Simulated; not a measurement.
Straining CsPbF3

These are results of DFT PBE, scalar-relativistic, plane waves, PAW, not measurements. (420 eV cutoff, 6×6×6 k-mesh, Gaussian smearing of 0.02 eV, no spin polarisation)

Reference structure (relaxed):

```yaml
crystal:
  lattice:
    - [4.90539, 0.00000, 0.00000]
    - [0.00000, 4.90539, 0.00000]
    - [0.00000, 0.00000, 4.90539]
  atoms:
    - { symbol: Cs, position: [0.50000, 0.50000, 0.50000] }
    - { symbol: Pb, position: [0.00000, 0.00000, 0.00000] }
    - { symbol: F, position: [0.50000, 0.00000, 0.00000] }
    - { symbol: F, position: [0.00000, 0.50000, 0.00000] }
    - { symbol: F, position: [0.00000, 0.00000, 0.50000] }
```

Deformation: uniaxial strain along c, with the lengths of a and b and the atoms relaxed and the angles held, all within the symmetry that the strain leaves. Energies are extrapolated to zero smearing. Gaps are Kohn–Sham gaps over the whole zone.

Spin-orbit coupling is left out, which matters for the bands and energies of heavy elements.

```csv
strain (%),ΔE (meV/atom),a (Å),b (Å),c (Å),gap (eV)
-3.0,5.4,4.936,4.936,4.758,2.82
-2.0,2.3,4.926,4.926,4.807,2.87
-1.0,0.5,4.916,4.916,4.856,2.92
+0.0,0.0,4.905,4.905,4.905,2.96
+1.0,0.5,4.897,4.897,4.954,2.95
+2.0,1.9,4.887,4.887,5.003,2.93
+3.0,4.2,4.879,4.879,5.053,2.91
```

Task: What stiffness (1/V) d²E/dε² at zero strain does a cubic fit over all points give?

Result: A cubic fit gives (1/V) d²E/dε² = 73 GPa at zero strain (Young's modulus along this axis, angles held).

Task: How does the free axis a answer a small strain?

Result: Between the innermost points its strain is -0.19 times the applied one.

Task: How fast does the gap move with strain on either side?

Result: 43 meV per percent on the compressed side and -14 meV per percent on the stretched side; it is direct at -1.0 %, direct at zero and direct at +1.0 %.

Symmetry holds off the tilts and polar distortions that many cubic perovskites undergo.

Timing: 14 of the runs behind this (inputs of 5 atoms) needed 3.7 s to 2.5 min of wall time each (median 14 s), on one thread of AMD EPYC 7R43 (Zen 3) or Intel Xeon Platinum 8488C (Sapphire Rapids). For example: PBE single point, 3.7 s; PBE cell relaxation (6 runs), 18 s to 2.5 min each. Launch command: `dft run input.yaml --threads 1 --pin off --max-ram 2560MiB --backend cpu --events-out ev --progress --plain --runs-dir out`. Each time covers all that its run computed. The hosts were shared, so the times are rough. The program was a development build.
